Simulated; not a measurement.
# MgMnGe (P4/nmm)

Level of theory: DFT r2SCAN, scalar-relativistic, plane waves, PAW.

Plane waves to 500 eV, a k mesh through Γ of 10×10×6 on the computed 6-atom cell and Gaussian smearing (0.10 eV); collinear spin from starting moments 0 0 3.85 3.85 -0.13 -0.13 μB.

The structure is relaxed at this level of theory with its symmetry kept. Whether it is the stable form of this composition wasn't checked.

```
Mg Mn Ge
1.0
     4.01856    0.00000    0.00000
     0.00000    4.01856    0.00000
     0.00000    0.00000    6.50769
Mg Mn Ge
2 2 2
Direct
  0.50000 0.00000 0.16483
  0.00000 0.50000 0.83517
  0.00000 0.00000 0.50000
  0.50000 0.50000 0.50000
  0.50000 0.00000 0.74429
  0.00000 0.50000 0.25571
```

| Property | Result |
| --- | --- |
| Space group | P4/nmm (No. 129) |
| Volume per atom | 17.52 Å³ |
| Formation energy from the elements' standard states (uncorrected) | -0.290 eV/atom |
| Generalised Kohn–Sham band gap | none (metal) |
| Density of states at the Fermi level | 2.69 states/eV per cell |
| Löwdin character within 0.5 eV of the Fermi level | Mn 3d 56 %, Ge 4p 27 %, unprojected 10 % |
| Bader charges (e) | Mg (2 in the cell) 1.57, Mn (2 in the cell) 0.22, Ge (2 in the cell) -1.79 |
| Total moment | 6.94 μB per cell |
| Site moments (μB; atoms counted from 1 over the whole cell) | Mn (atom 3) 3.50, Mn (atom 4) 3.50, Ge (atom 5) -0.11, Ge (atom 6) -0.11 |

The state reached may not be the lowest one. The run saw a state lower than the one given here. Only parallel moments were tried here.

Only this magnetic start was tried.

Cost: 1 run of about 5.9 core-minutes, on Arm Neoverse V1 (shared hosts).